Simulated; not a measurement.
# GaP: the effect of functional

Crystal: GaP.

```
Ga P
1.0
     0.00000    2.76111    2.76111
     2.76111    0.00000    2.76111
     2.76111    2.76111    0.00000
Ga P
1 1
Direct
  0.00000 0.00000 0.00000
  0.75000 0.75000 0.75000
```

The cell isn't the ideal one: volume scaled by 1.04.

Alike in all runs:

```yaml
Program: an electronic-structure code
Task: single point
Potentials_or_basis: all-electron LAPW, scalar-relativistic
Basis_error_allowed: 0.001 eV/atom
k_mesh: 8 × 8 × 8
Occupations: fermi-dirac, width 0.05 eV
Spin: no spin polarisation
```

| functional | cutoff | gap on the mesh (eV) | pressure (GPa) |
| --- | --- | --- | --- |
| LDA | 269 eV (chosen from the basis error) | ? | ? |
| PBEsol | 268 eV (chosen from the basis error) | 1.43 | -3.5 |
| r2SCAN | 268 eV (chosen from the basis error) | 1.92 | -3.1 |

Problem. What does the run with functional LDA give?

Solution. gap on the mesh 1.29 eV; pressure -5.5 GPa.

A k mesh can miss the band edges.

Wall time of the runs with 2 atoms in the input: LDA single point, 11 s; PBEsol single point, 11 s; r2SCAN single point, 13 s. They ran on one thread of Arm Neoverse V1. The times give a sense of scale, and aren't a controlled comparison. The hosts were shared, and the program was a development build.
